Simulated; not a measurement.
# TaS2: candidate structures, part 4 of 4

Aim: relax 2 candidate structures of TaS2 by the same steps and rank them by energy.

DFT PBE, scalar-relativistic, plane waves, PAW. Earlier steps stand in the parts before.

### 12 Second relaxation (candidate B)

Contents of input.yaml:

```yaml
crystal:
  lattice:
    - [3.3399661553, 0.0, 0.0]
    - [-1.6699830776, 2.8924955382, 0.0]
    - [0.0, 0.0, 13.94831711]
  atoms:
    - { symbol: Ta, position: [0.0, 0.0, 0.25] }
    - { symbol: Ta, position: [0.0, 0.0, 0.75] }
    - { symbol: S, position: [0.3333333333, 0.6666666667, 0.1378834906] }
    - { symbol: S, position: [0.6666666667, 0.3333333333, 0.6378834906] }
    - { symbol: S, position: [0.6666666667, 0.3333333333, 0.8621165094] }
    - { symbol: S, position: [0.3333333333, 0.6666666667, 0.3621165094] }
basis:
  ecutwfc: 420
kpoints:
  mp_grid: { grid: [12, 12, 4] }
hamiltonian:
  xc: pbe
scf:
  occupations: { method: gaussian, width: 0.1 }
output:
  forces: true
  stress: true
  eigenvalues: true
relax:
  adjacent_minimum: "off"
  f_tol: 0.01
  max_steps: 80
  cell: { stress_tol: 0.05 }
```

On the command line:

```console
> dft run input.yaml --threads 1 --pin off --max-ram 2560MiB --backend cpu --events-out ev --progress --plain --runs-dir out
```

Standard output:

```text
Warning: RAYON_NUM_THREADS=1 ignored (pool sized by the plan → 1); use --threads N
Engine: dft, aarch64-unknown-linux-gnu
Pseudopotentials: kind: paw
Pseudopotential: Ta, paw, valence charge 13, recommended cutoff 420 eV (normal), Ta.paw
Pseudopotential: S, paw, valence charge 6, recommended cutoff 420 eV (normal), S.paw
Functional definition: PBE
  parameter kappa = 0.804
  parameter beta = 0.06672455060314922
  exchange = pbe_x(kappa = kappa, mu = beta*pi^2/3)
  correlation = pbe_c(beta = beta)
Crystal: 6 atoms, lattice volume = 134.752 Å³
Basis set: ecut = 420 eV, 2687 PW (Γ), exchange–correlation on 48×48×192 points (8 copies of the dense FFT grid, shifted against one another)
Bands: 31, of which v1, the nominal top of the filled ones, is band 25 counted from 1 (24 counted from 0)
Symmetry: 24 space group operations
Space group: P63/mmc (ITA 194), of the structure as read, at distance tolerance 5.1e-5 Å
k-points: 57 of 576
Non-local potential: Ta, projectors of the file, l = 0: 3, l = 1: 2, l = 2: 2, l = 3: 1
Non-local potential: S, projectors of the file, l = 0: 2, l = 1: 2, l = 2: 2
PAW form: soft (Blöchl's): semilocal exchange-correlation on the pseudo side does not see the compensation charge
PAW one-centre angular grid: Ta, 590 points (default); XC on 64 Gauss nodes
PAW one-centre angular grid: S, 110 points (default); XC on 64 Gauss nodes
Initial density: superposition of atomic densities (neutral atoms: chi_scale 0, normalization atom), corrected by the library's trained network
Initial wavefunctions: pseudopotential atomic-orbital guess
Functional: x = pbe(κ = 0.804, μ = 0.2195149727645171), c = pbe(β = 0.06672455060314922)
SCF iter   1: F=—  HF=-23479.132040 eV  |F-HF|=—  |Δ(HF+E_count)|=         —  Δρ=3.26e-3  dr2=6.04e-3  ethr=1.77e-3  ⟨swp⟩=6.1  Hψ=8079  notcnv=0  defer=7
preconditioner: auto → LDOS  [metal: Δε(μ)=0.019 eV  Ē_g=8.099 eV  σ=0.100 eV  W_gap=0.11  n_scr=28 (ndim 8)  ℏωp=18.7 eV  f_vac=0.137  D(μ)=4.74/eV (n_scr^D=40)  β→1.0]
SCF iter   2: F=—  HF=-23479.141626 eV  |F-HF|=—  |Δ(HF+E_count)|=   9.59e-3  Δρ=7.74e-4  dr2=6.33e-4  ethr=1.21e-5  ⟨swp⟩=2.0  Hψ=3651  notcnv=0  defer=12
SCF iter   3: F=—  HF=-23479.141742 eV  |F-HF|=—  |Δ(HF+E_count)|=   1.17e-4  Δρ=3.45e-4  dr2=2.14e-4  ethr=1.27e-6  ⟨swp⟩=2.1  Hψ=2739  notcnv=0  defer=12
SCF iter   4: F=—  HF=-23479.141696 eV  |F-HF|=—  |Δ(HF+E_count)|=   4.68e-5  Δρ=1.23e-4  dr2=2.87e-5  ethr=4.28e-7  ⟨swp⟩=2.0  Hψ=2511  notcnv=0  defer=12
SCF iter   5: F=—  HF=-23479.141653 eV  |F-HF|=—  |Δ(HF+E_count)|=   4.24e-5  Δρ=3.36e-5  dr2=1.71e-6  ethr=5.75e-8  ⟨swp⟩=2.4  Hψ=2555  notcnv=0  defer=12
SCF iter   6: F=—  HF=-23479.141654 eV  |F-HF|=—  |Δ(HF+E_count)|=   4.66e-7  Δρ=9.62e-6  dr2=2.81e-7  ethr=3.42e-9  ⟨swp⟩=2.0  Hψ=2590  notcnv=0  defer=12
SCF iter   7: F=-23479.141654 eV  HF=-23479.141654 eV  |F-HF|=4.80e-10  |Δ(HF+E_count)|=   1.36e-8  Δρ=1.61e-6  dr2=3.69e-9  ethr=2.00e-10  ⟨swp⟩=9.8  Hψ=7989  notcnv=0
SCF 1 converged in 7 iterations: F = -23479.141654 eV  dr2 = 3.69e-9
relax step   1: F+E_penalty+E_count = -23479.14165369 eV  Δ(F+E_penalty+E_count) = +0.000e0 eV  max|allowed force component| = 7.052e-3 eV/Å  Δτ_max = 0.0000 Å  P = -0.002 GPa  Ω = 134.752 Å³  (7 SCF iters, dr2 threshold 1.00e-7 eV, accepted)
Initial density: handed on by an earlier stage of this run
Initial wavefunctions: pseudopotential atomic-orbital guess (no wavefunctions were taken with the density)
iter 1 solved again at ethr=2.16e-7 eV; its pass at ethr=3.10e-3 eV (dr2=1.08e-4 eV) is discarded
SCF iter   1: F=—  HF=-23479.141697 eV  |F-HF|=—  |Δ(HF+E_count)|=         —  Δρ=1.90e-6  dr2=3.75e-9  ethr=2.16e-7  ⟨swp⟩=4.4  Hψ=13308  notcnv=0
eigensolver tolerance schedule: the retry pair's looser diagonalisation over-reported the residual by 28752.13 of it (diagonalisation noise at an unbounded share of the residual, at the tolerance the schedule requests for it); recorded, not acted on — ethr = c·dr2/N_el stays at c = 1.0e-1
preconditioner: auto → LDOS  [metal: Δε(μ)=0.010 eV  Ē_g=8.090 eV  σ=0.100 eV  W_gap=0.06  n_scr=28 (ndim 8)  ℏωp=18.7 eV  f_vac=0.135  D(μ)=4.73/eV (n_scr^D=40)  β→1.0]
SCF iter   2: F=—  HF=-23479.141654 eV  |F-HF|=—  |Δ(HF+E_count)|=   4.36e-5  Δρ=1.35e-6  dr2=1.31e-9  ethr=7.50e-12  ⟨swp⟩=3.6  Hψ=4930  notcnv=0
SCF iter   3: F=—  HF=-23479.141654 eV  |F-HF|=—  |Δ(HF+E_count)|=  3.27e-11  Δρ=4.53e-7  dr2=2.58e-10  ethr=2.62e-12  ⟨swp⟩=2.7  Hψ=2762  notcnv=0
SCF iter   4: F=-23479.141654 eV  HF=-23479.141654 eV  |F-HF|=1.09e-11  |Δ(HF+E_count)|=  3.27e-11  Δρ=1.93e-7  dr2=1.96e-11  ethr=1.00e-12  ⟨swp⟩=5.2  Hψ=8432  notcnv=0
SCF 2 converged in 4 iterations: F = -23479.141654 eV  dr2 = 1.96e-11
relax step   2: F+E_penalty+E_count = -23479.14165370 eV  Δ(F+E_penalty+E_count) = -1.401e-9 eV  max|allowed force component| = 7.058e-3 eV/Å  Δτ_max = 0.0000 Å  P = -0.002 GPa  Ω = 134.752 Å³  stress off target by 4.50e-2 GPa  SCF on the basis re-selected at this cell (its energy is not comparable with the rows above)  (4 SCF iters)
basis re-selected at this cell: Δ(F+E_penalty+E_count) = -1.401e-9 eV, ΔP = -0.000 GPa vs the last step (what re-selecting the basis moved, of the pressure what is left beyond the Pulay correction that the steps carried, after the strain that the cell walked since its last selection, with what the two solves' SCF thresholds leave and, on support functions, any second-order correction that the steps lacked; it is no measure of the basis error at this ecutwfc). This SCF's stress stands 4.50e-2 GPa from its target on what of the cell is left free (relax.cell.stress_tol is 5.00e-2 GPa) and its largest allowed force component is 7.06e-3 eV/Å (relax.f_tol is 1.00e-2 eV/Å): within both
SCF converged after 4 iterations
Free energy (F): -23479.141654 eV
Harris-Foulkes:  -23479.141654 eV  (|F-HF|=1.09e-11)
Internal energy: -23479.118017 eV  (E = F + TS)
E sigma→0 (E₀):  -23479.129836 eV
Entropy (-TS):   -0.023636 eV (-3.939 meV/atom)
Fermi energy:    7.478783 eV
--- Per-component energies (eV) ---
  E_band       = -487.029284
  E_kinetic    = 1158.489221
  E_local      = -3925.654402  (includes V_loc(G=0)·N_el)
  E_nonlocal   = 141.931055
  E_hartree    = 1571.087707
  E_xc         = -825.634072
  E_vxc        = -758.127767  (∫ρ·V_xc dr)
  E_paw        = -19194.279449  (= ΣΔE_a)
  E_vpaw       = -245.843152  (= ΣTr[D̂ρ^β])
  E_aug_tail   = 0.000304  (compensation charges beyond the density's cutoff)
  E_ewald      = -2405.058382
  E_smearing   = -0.023636  (= −TS)
  E_closure    = 0.000000  (closes the sum)
  Σ components = -23479.141654   (vs F -23479.141654, Δ=0.00e0)
--- Forces (eV/Å), atoms counted from 1 ---
  atom   1  Ta     0.00000000     0.00000000     0.00000000
  atom   2  Ta     0.00000000    -0.00000000     0.00000000
  atom   3  S      0.00000000     0.00000000     0.00705775
  atom   4  S     -0.00000000    -0.00000000     0.00705775
  atom   5  S     -0.00000000    -0.00000000    -0.00705775
  atom   6  S      0.00000000     0.00000000    -0.00705775
  max |Σ_I F_I| component: 1.73e-17 eV/Å
--- Stress (GPa, compression-positive) ---
        0.019448      -0.000000       0.000000
       -0.000000       0.019448       0.000000
        0.000000       0.000000      -0.045015
  P = ⅓ Tr σ = -0.0020 GPa (-0.020 kbar)
--- Band table (eV; the first three rows and the last of 57) ---
  k-point 0: bands = ["-60.5309", "-60.5309", "-27.0397", "-27.0397", "-26.9286", "-26.9286", "-26.9286", "-26.9286", "-6.5408", "-6.4987", "-5.0193", "-4.9354", "1.7683", "2.1039", "5.0396", "5.0396", "5.0440", "5.0440", "5.5117", "6.1612", "6.1612", "6.1656", "6.1656", "6.4375", "8.2543", "8.8161", "10.6950", "10.6950", "10.7258", "10.7258", "10.7932"]
  k-point 1: bands = ["-60.5309", "-60.5309", "-27.0397", "-27.0397", "-26.9286", "-26.9286", "-26.9286", "-26.9286", "-6.5349", "-6.5051", "-5.0069", "-4.9476", "1.8127", "2.0491", "5.0403", "5.0403", "5.0434", "5.0434", "5.6321", "6.1618", "6.1618", "6.1650", "6.1650", "6.2755", "8.3693", "8.7562", "10.6985", "10.6985", "10.7199", "10.7199", "10.7973"]
  k-point 2: bands = ["-60.5309", "-60.5309", "-27.0397", "-27.0397", "-26.9286", "-26.9286", "-26.9286", "-26.9286", "-6.5202", "-6.5202", "-4.9771", "-4.9771", "1.9259", "1.9259", "5.0418", "5.0418", "5.0418", "5.0418", "5.9354", "5.9354", "6.1634", "6.1634", "6.1634", "6.1634", "8.5878", "8.5878", "10.7081", "10.7081", "10.7081", "10.7081", "10.8045"]
  k-point 56: bands = ["-60.5161", "-60.5161", "-27.1487", "-27.1487", "-27.1141", "-27.1141", "-26.9765", "-26.9765", "-4.5932", "-4.5932", "-4.3743", "-4.3743", "2.5534", "2.5534", "2.8182", "2.8182", "3.5958", "3.5958", "4.0119", "4.0119", "4.7620", "4.7620", "5.7135", "5.7135", "8.1580", "8.1580", "9.8187", "9.8187", "11.6349", "11.6349", "12.2630"]
--- Relaxed structure (1 steps of the walk, 1 accepted, 1 SCFs on fresh bases) ---
  F+E_penalty+E_count = -23479.14165370 eV   max|allowed force component| = 7.058e-3 eV/Å   (the final SCF, on the basis selected at the relaxed cell)
  cell:  # Å, volume = 134.7524 Å³
    - [3.3399661552595616, -2.886745524716619e-11, 0.0]
    - [-1.6699830776047806, 2.8924955382494546, 0.0]
    - [0.0, 0.0, 13.94831711]
  atoms:
    - { symbol: Ta, position: [0.0, 0.0, 0.24999999999999997] }
    - { symbol: Ta, position: [0.0, 0.0, 0.75] }
    - { symbol: S, position: [0.3333333333333333, 0.6666666666666666, 0.1378834906] }
    - { symbol: S, position: [0.6666666666666667, 0.3333333333333333, 0.6378834905999999] }
    - { symbol: S, position: [0.6666666666666667, 0.3333333333333333, 0.8621165093999998] }
    - { symbol: S, position: [0.3333333333333333, 0.6666666666666666, 0.3621165094] }
```

It took 24 s on 1 thread of Arm Neoverse V2, shared host; peak memory 0.49 GiB.

Relaxation path:

```csv
step,E - E(step 1) (eV/cell),largest force component (eV/Å),pressure (GPa),volume (Å³)
1,0.0000,0.0071,0.00,134.75
2,0.0000,0.0071,0.00,134.75
```

Step 1 is the start. Step 2 repeats the geometry before it on a plane-wave basis chosen anew for that cell, so its energy need not be comparable with the rows above.

|  | before | after | change |
| --- | --- | --- | --- |
| a (Å) | 3.340 | 3.340 | 0.0 % |
| b (Å) | 3.340 | 3.340 | 0.0 % |
| c (Å) | 13.948 | 13.948 | 0.0 % |
| volume (Å³/atom) | 22.46 | 22.46 | 0.0 % |
| shortest distance (Å) | 2.483 | 2.483 | 0.0 % |
| space group (0.01 Å) | P6_3/mmc | P6_3/mmc | same |

Forces and stress were held to the start's 24 operations: a distortion of lower symmetry was not tested.

### 13 Changed: xc revpbe, ecutwfc left out

Edit input.yaml of step 12 so:

```diff
@@ -12,4 +12,2 @@
     - { symbol: S, position: [0.3333333333, 0.6666666667, 0.3621165094] }
-basis:
-  ecutwfc: 420
 kpoints:
@@ -17,3 +15,3 @@
 hamiltonian:
-  xc: pbe
+  xc: revpbe
 scf:
@@ -22,8 +20,3 @@
   forces: true
+  eigenvalues: true
   stress: true
-  eigenvalues: true
-relax:
-  adjacent_minimum: "off"
-  f_tol: 0.01
-  max_steps: 80
-  cell: { stress_tol: 0.05 }
```

On the command line:

```console
> dft run input.yaml --threads 1 --pin off --max-ram 2560MiB --backend cpu --events-out ev --progress --plain --runs-dir out
```

Standard output, cut to the lines that bear on the results:

```text
Warning: RAYON_NUM_THREADS=1 ignored (pool sized by the plan → 1); use --threads N
[...]
[... 3 set-up lines as earlier in the session ...]
Functional definition: revPBE
[...]
Crystal: 6 atoms, lattice volume = 134.752 Å³
[...]
  atom   3  S      0.00000000     0.00000000    -0.09314721
  atom   4  S     -0.00000000    -0.00000000    -0.09314721
  atom   5  S     -0.00000000    -0.00000000     0.09314721
  atom   6  S      0.00000000     0.00000000     0.09314721
[...]
--- Stress (GPa, compression-positive) ---
        1.642688      -0.000000       0.000000
       -0.000000       1.642688       0.000000
        0.000000       0.000000       1.460551
  P = ⅓ Tr σ = 1.5820 GPa (15.820 kbar)
--- Band table (eV; the first three rows and the last of 57) ---
[...]
```

Run time: 11 s. Hardware: 1 thread of Arm Neoverse V2, shared host; peak memory 0.47 GiB.

| run | ending | energy change | pressure (GPa) | gap (eV) | force (eV/Å) | cycles | time |
| --- | --- | --- | --- | --- | --- | --- | --- |
| step 12 | converged | - | 0.0 | 0.00 | 0.01 | - | 24 s |
| variant | converged | not comparable | 1.6 | 0.00 | 0.09 | 7 | 11 s |

A change of functional puts the total energy on another scale; the pressure goes from 0.0 to 1.6 GPa and the largest force goes from 0.01 to 0.09 eV/Å. At this fixed cell a higher pressure means that this functional prefers a larger volume than the reference.

### 14 Ranking

The summary covers parts 1 to 4.

Formation energies count from the elements, computed with the same settings in runs not shown here.

```
candidate                                                                start  space group at the end  atoms  volume (Å³/atom)  energy above the lowest (meV/atom)  gap on the mesh (eV)  formation energy (eV/atom)
        A       structure listed in a database for this formula (R3m, No. 160)                     R3m      3             22.46                                 0.0                  0.00                      -1.065
        B  structure listed in a database for this formula (P6_3/mmc, No. 194)                P6_3/mmc      6             22.46                                 0.1                  0.00                      -1.065
```

A and B end within 0.1 meV/atom of each other, too close to rank at this accuracy. Other structures, not tried here, may lie lower. With -1.07 eV/atom the lowest lies under the elements, which doesn't yet make it stable against other compounds of them. Spin-orbit coupling is left out for Ta. The final runs have no spin polarisation, so no magnetic state was tried and one may lie lower. Where a structure here is layered, its layers are held mostly by dispersion, which this level lacks, so their spacing and the stiffness across them are unreliable there.
